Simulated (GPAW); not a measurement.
Runs of GPAW 26.7.0 on TePb. The structure is cubic, space group Pm-3m (No. 221). Conventional cell: a = 4.002 Å, b = 4.002 Å, c = 4.002 Å, α = 90.00°, β = 90.00°, γ = 90.00°. Around Pb (site symmetry m-3m) lie 8 Te at 3.47 Å. Around Te (site symmetry m-3m) lie 8 Pb at 3.47 Å. Measurements of this composition are mostly on another form, of space group No. 225.

```tsv
task	level	spin	cell	k mesh	smearing	optimizer	fmax	max steps	convergence	band path	gap on the mesh (eV)	pressure (GPa)
single point	PBE	off	as given	7 × 7 × 7	gaussian 0.022 eV	-	-	-	-	-	none	-0.2
relaxation of cell and atoms	PBE+D3(BJ)	off	relaxed	7 × 7 × 7	fermi-dirac 0.05 eV	LBFGS	0.02 eV/Å	100	density=1e-05 forces=0.0001	-	none	0.0
band structure	r2SCAN	SOC, no magnetisation	as given	5 × 5 × 5	fermi-dirac 0.05 eV	-	-	-	-	GXMGRX,MR	-	-0.8
band structure	r2SCAN	off	as given	7 × 7 × 7	fermi-dirac 0.05 eV	-	-	-	-	GXMGRX,MR	-	(a)
single point	PBE	off	as given	7 × 7 × 7	gaussian 0.019 eV	-	-	-	-	-	none	-0.2
single point	PBE	off	as given	7 × 7 × 7	gaussian 0.016 eV	-	-	-	-	-	none	-0.2
single point	PBE	off	as given	7 × 7 × 7	gaussian 0.021 eV	-	-	-	-	-	none	-0.2
single point	PBE	off	as given	7 × 7 × 7	gaussian 0.018 eV	-	-	-	-	-	none	-0.2
```

Alike in all rows: potentials or basis GPAW PAW data sets (gpaw-data 1.2.1), pw; cutoff (eV) 600.

Problem. Estimate the missing entries.

Solution. (a) -0.4.

Caveats: the PAW data sets were made with another functional, which shifts forces and pressure a little (some runs); the real-space grid changes only in steps as the cell moves (some runs); pairwise dispersion overbinds metals, which lowers pressure and volume (some runs); spin-orbit coupling was added after a scalar SCF, so levels and gaps hold it while energy, forces, pressure and moments don't (some runs); this program's spin-orbit splittings come out too wide for heavy elements (some runs); spin-orbit coupling is left out, which moves the levels of the heavy elements (some runs).

A k mesh can miss the band edges, and rows without SOC leave out spin-orbit coupling on Pb, Te.

A gap of «none» marks a metal or a gap under the smearing width.

Wall time of the runs with 2 atoms in the input: PBE single point (5 runs), 17 to 18 s each; PBE+D3(BJ) cell relaxation, 87 s; r2SCAN band structure (2 runs), 3 to 4.1 min each. They ran on one thread of Arm Neoverse V1. This isn't a like-for-like benchmark. The hosts were shared with other jobs.
